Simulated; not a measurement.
This CdS₂ structure is the end of a relaxation. It was relaxed at this level from a Materials Project cell.

Method: DFT PBE, scalar-relativistic, plane waves, PAW. Cutoff 420 eV, Γ-centred mesh, Gaussian smearing, no spin polarisation.

```yaml
crystal:
  lattice:
    - [6.40269, 0.00000, 0.00000]
    - [0.00000, 6.40269, 0.00000]
    - [0.00000, 0.00000, 6.40269]
  atoms:
    - { symbol: Cd, position: [0.50000, 0.50000, 0.00000] }
    - { symbol: Cd, position: [0.50000, 0.00000, 0.50000] }
    - { symbol: Cd, position: [0.00000, 0.50000, 0.50000] }
    - { symbol: Cd, position: [0.00000, 0.00000, 0.00000] }
    - { symbol: S, position: [0.09445, 0.90555, 0.40555] }
    - { symbol: S, position: [0.90555, 0.40555, 0.09445] }
    - { symbol: S, position: [0.40555, 0.09445, 0.90555] }
    - { symbol: S, position: [0.59445, 0.59445, 0.59445] }
    - { symbol: S, position: [0.90555, 0.09445, 0.59445] }
    - { symbol: S, position: [0.09445, 0.59445, 0.90555] }
    - { symbol: S, position: [0.59445, 0.90555, 0.09445] }
    - { symbol: S, position: [0.40555, 0.40555, 0.40555] }
```

Formation energies are uncorrected and refer to the elements' standard structures at the same level.

**Question.** What space group does it have?

**Answer.** Pa-3 (No. 205), the pyrite type. Conventional cell: a = 6.403 Å. Around Cd lie 6 S at 2.73 Å; S has 1 S at 2.09 Å and 3 Cd at 2.73 Å.

**Question.** What is its formation energy per atom?

**Answer.** −0.341 eV/atom. Whether it is stable depends on the other phases of the system, which aren't compared here.

**Question.** Is it a metal?

**Answer.** No, the gap on the 4×4×4 mesh is 1.21 eV.

The last run used a 4×4×4 mesh for its 12-atom cell and Gaussian smearing of 0.02 eV. Kohn–Sham gaps at this level usually fall short of measured ones. The reference form of S is held partly by dispersion forces, which this level lacks. A structure relaxed within its symmetry needn't be a true minimum.

Wall times with 12 atoms in the input, where recorded: PBE single point, 18 s; PBE cell relaxation, 2.1 min. They ran on one thread of Intel Xeon at 2.7 GHz. Launch command: `dft run input.yaml --threads 1 --pin off --max-ram 2560MiB --backend cpu --events-out ev --progress --plain --runs-dir out`. Each time covers all that its run computed. The hosts were shared with other jobs. The program was a development build.
